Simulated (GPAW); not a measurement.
Here is a GPAW 26.7.0 calculation.

File run.py:

```python
import numpy as np
from ase.dft.bandgap import bandgap
from ase.io import read, write
from ase.units import GPa
from gpaw import GPAW, PW
from gpaw.spinorbit import soc_eigenstates

atoms = read('GaAs.cif')

calc = GPAW(mode=PW(600),
            xc='MGGA_X_TPSS+MGGA_C_TPSS',
            kpts={'size': (6, 6, 3), 'gamma': True},
            occupations={'name': 'fermi-dirac', 'width': 0.05},
            nbands=18,
            convergence={'density': 1e-05, 'energy': 1e-05},
            eigensolver='davidson',
            maxiter=150,
            txt='gpaw.txt')
atoms.calc = calc
energy = atoms.get_potential_energy()
forces = atoms.get_forces()
stress = atoms.get_stress()
calc.write('gs.gpw')
write('result.traj', atoms)
print(f'Energy: {energy:.6f} eV')
print('Forces (eV/A):')
print(forces.round(4))
print('Stress (GPa):', (stress / GPa).round(3))
print('Fermi level:', round(calc.get_fermi_level(), 4), 'eV')
print(f'Gap: {bandgap(calc)[0]:.4f} eV, direct: {bandgap(calc, direct=True)[0]:.4f} eV')

path = atoms.cell.bandpath('GMKGALHA,LM,KH', npoints=80, eps=1e-4)
bs_calc = calc.fixed_density(kpts=path, symmetry='off', nbands=34,
                             convergence={'bands': 'CBM+6.0', 'eigenstates': 1e-6}, txt='bands.txt')
bs = bs_calc.band_structure()
bs.write('bs.json')
print(f'Gap on the path: {bandgap(bs_calc)[0]:.4f} eV')

soc = soc_eigenstates(bs_calc, theta=90, phi=45, ignore_xc_potential=True)
np.savetxt('soc_bands.dat', soc.eigenvalues(), fmt='%.4f')
mesh = soc_eigenstates('gs.gpw', theta=90, phi=45, ignore_xc_potential=True)
np.savetxt('soc_mesh.dat', mesh.eigenvalues(), fmt='%.4f')
print('Fermi level with spin-orbit coupling:', round(mesh.fermi_level, 4), 'eV')
```

Contents of GaAs.cif:

```cif
data_GaAs
_cell_length_a 3.99359044
_cell_length_b 3.99359044
_cell_length_c 6.58610919
_cell_angle_alpha 90.00000000
_cell_angle_beta 90.00000000
_cell_angle_gamma 120.00000000
_space_group_name_H-M_alt 'P1'
_space_group_name_Hall 'P 1'
_space_group_IT_number 1
loop_
_space_group_symop_operation_xyz
'x,y,z'
loop_
_atom_site_label
_atom_site_type_symbol
_atom_site_symmetry_multiplicity
_atom_site_Wyckoff_symbol
_atom_site_fract_x
_atom_site_fract_y
_atom_site_fract_z
_atom_site_occupancy
As1 As 1 a 0.6666666667 0.3333333333 0.8740159000 1
As2 As 1 a 0.3333333333 0.6666666667 0.3740159000 1
Ga1 Ga 1 a 0.6666666667 0.3333333333 0.4999841000 1
Ga2 Ga 1 a 0.3333333333 0.6666666667 0.9999841000 1
```

Potentials or basis: GPAW PAW data sets (gpaw-data 1.2.1), pw.

Command:

```bash
$ OMP_NUM_THREADS=1 python run.py
```

Q: What does it give for the band gap along the path?

A: 0.56 eV, direct.

Q: Predict the largest force.

A: 0.020 eV/Å.

Q: Estimate the pressure.

A: 2.8 GPa.

Levels at the corners of the path, in eV from the valence-band top:
| point | band 14 | band 15 | band 16 | band 17 | band 18 | band 19 |
| --- | --- | --- | --- | --- | --- | --- |
| Γ | -0.10 | 0.00 | 0.00 | 0.56 | 0.56 | 0.71 |
| M | -2.58 | -1.34 | -1.34 | 1.27 | 1.27 | 2.32 |
| K | -3.21 | -2.96 | -2.96 | 2.14 | 2.14 | 4.57 |
| Γ | -0.10 | 0.00 | 0.00 | 0.56 | 0.56 | 0.71 |
| A | -0.72 | -0.72 | -0.72 | 1.46 | 1.46 | 1.46 |
| L | -2.20 | -2.20 | -2.20 | 1.26 | 1.26 | 1.26 |
| H | -1.90 | -1.85 | -1.85 | 2.02 | 2.02 | 2.05 |
| A | -0.72 | -0.72 | -0.72 | 1.46 | 1.46 | 1.46 |
| L | -2.20 | -2.20 | -2.20 | 1.26 | 1.26 | 1.26 |
| M | -2.58 | -1.34 | -1.34 | 1.27 | 1.27 | 2.32 |
| K | -3.21 | -2.96 | -2.96 | 2.14 | 2.14 | 4.57 |
| H | -1.90 | -1.85 | -1.85 | 2.02 | 2.02 | 2.05 |

Caveat: spin-orbit coupling was added after a scalar SCF, so levels and gaps hold it while energy, forces, pressure and moments don't; this program's spin-orbit splittings come out too wide for heavy elements; the PAW data sets were made with another functional, which shifts forces and pressure a little. TPSS opens gaps a little over a GGA but as a rule still falls short of measured ones.

Timing: the TPSS band structure behind this (4 atoms in its input) took 4.6 min (wall time) on one thread of Arm Neoverse V1. The host was shared with other jobs, which can slow a run.
